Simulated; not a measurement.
# TeH6O6: a single-point run

Wanted: field gradients for TeH6O6.

Method: DFT, PBE, plane-wave PAW, default files, scalar-relativistic, frozen cores.

## 1. The starting structure

Symmetry: P1, No. 1, triclinic system. Conventional cell: a = 5.567 Å, b = 5.583 Å, c = 5.699 Å, α = 92.19°, β = 118.30°, γ = 117.15°. Te (site symmetry 1) is surrounded by 6 O at 1.94 to 1.97 Å. Around H (site symmetry 1) lie 1 O at 0.98 Å. H (site symmetry 1) has 1 O at 0.99 Å as nearest neighbours. Around H (site symmetry 1) lie 1 O at 1.00 Å. Around O (site symmetry 1) lie 1 H at 0.98 Å. Only part of the 13 independent sites is listed.

Structure file:

```cif
data_structure
_symmetry_space_group_name_H-M 'P1'
_symmetry_Int_Tables_number 1
_cell_length_a 5.5675
_cell_length_b 5.5828
_cell_length_c 5.6987
_cell_angle_alpha 92.195
_cell_angle_beta 118.297
_cell_angle_gamma 117.149
_cell_volume 131.25
loop_
_atom_site_label
_atom_site_type_symbol
_atom_site_symmetry_multiplicity
_atom_site_Wyckoff_symbol
_atom_site_fract_x
_atom_site_fract_y
_atom_site_fract_z
_atom_site_occupancy
Te1 Te 1 a 0.01167 0.00411 0.00029 1
H1 H 1 a 0.97100 0.37424 0.78024 1
H2 H 1 a 0.59650 0.18307 0.22102 1
H3 H 1 a 0.95146 0.76549 0.57709 1
H4 H 1 a 0.01039 0.60963 0.20516 1
H5 H 1 a 0.42574 0.79828 0.81478 1
H6 H 1 a 0.17344 0.34061 0.42609 1
O1 O 1 a 0.00286 0.22139 0.74224 1
O2 O 1 a 0.47777 0.25218 0.25448 1
O3 O 1 a 0.04982 0.76484 0.77438 1
O4 O 1 a 0.00712 0.77953 0.25366 1
O5 O 1 a 0.54268 0.75220 0.75284 1
O6 O 1 a 0.98809 0.25869 0.22566 1
```

## 2. The calculation

Contents of input.yaml:

```yaml
crystal:
  lattice:
    - [5.5675, 0.0, 0.0]
    - [-2.547484, 4.967702, 0.0]
    - [-2.701418, -1.630583, 4.745429]
  atoms:
    - { symbol: Te, position: [0.011668, 0.004114, 0.000287] }
    - { symbol: H, position: [0.970998, 0.374244, 0.780241] }
    - { symbol: H, position: [0.596504, 0.183068, 0.221025] }
    - { symbol: H, position: [0.951464, 0.765487, 0.577092] }
    - { symbol: H, position: [0.01039, 0.609634, 0.205159] }
    - { symbol: H, position: [0.425744, 0.798277, 0.814778] }
    - { symbol: H, position: [0.173437, 0.340615, 0.426092] }
    - { symbol: O, position: [0.002861, 0.221389, 0.742236] }
    - { symbol: O, position: [0.477773, 0.252179, 0.254477] }
    - { symbol: O, position: [0.049824, 0.764844, 0.774385] }
    - { symbol: O, position: [0.007125, 0.779533, 0.253665] }
    - { symbol: O, position: [0.542682, 0.752202, 0.752841] }
    - { symbol: O, position: [0.988086, 0.258692, 0.225661] }
kpoints:
  mp_grid: { grid: [1, 1, 1] }
scf:
  occupations: { method: fermi_dirac, width: 0.02 }
  max_iter: 75
hamiltonian:
  xc: pbe
  pseudopotentials: { kind: paw, frozen_core: stored }
output:
  forces: true
  stress: true
  populations: true
  efg: { quadrupole_moments_barn: { H: 0.00285783, O: -0.02558 } }
```

Command:

```sh
$ dft run input.yaml --threads 1 --pin off --max-ram 3072MiB --backend cpu --events-out ev --progress --plain --runs-dir out
```

Q: Will this input give a usable result? If not, why, and what should change?

The program finished normally, with warnings (gradients without spin orbit). Convergence says nothing about whether the input makes sense.

In the input, kpoints.mp_grid.grid is [1, 1, 1]. The zone is sampled at a single point, which suits only large cells or molecules.

The test: set kpoints.mp_grid.grid to [6, 5, 5].

Cost: of two timed runs behind this (inputs of 13 atoms), the shorter took 1 s of wall time and the longer 27 s, on one thread of AMD EPYC 9R14 (Zen 4). The hosts were shared with other jobs. The program was a development build.
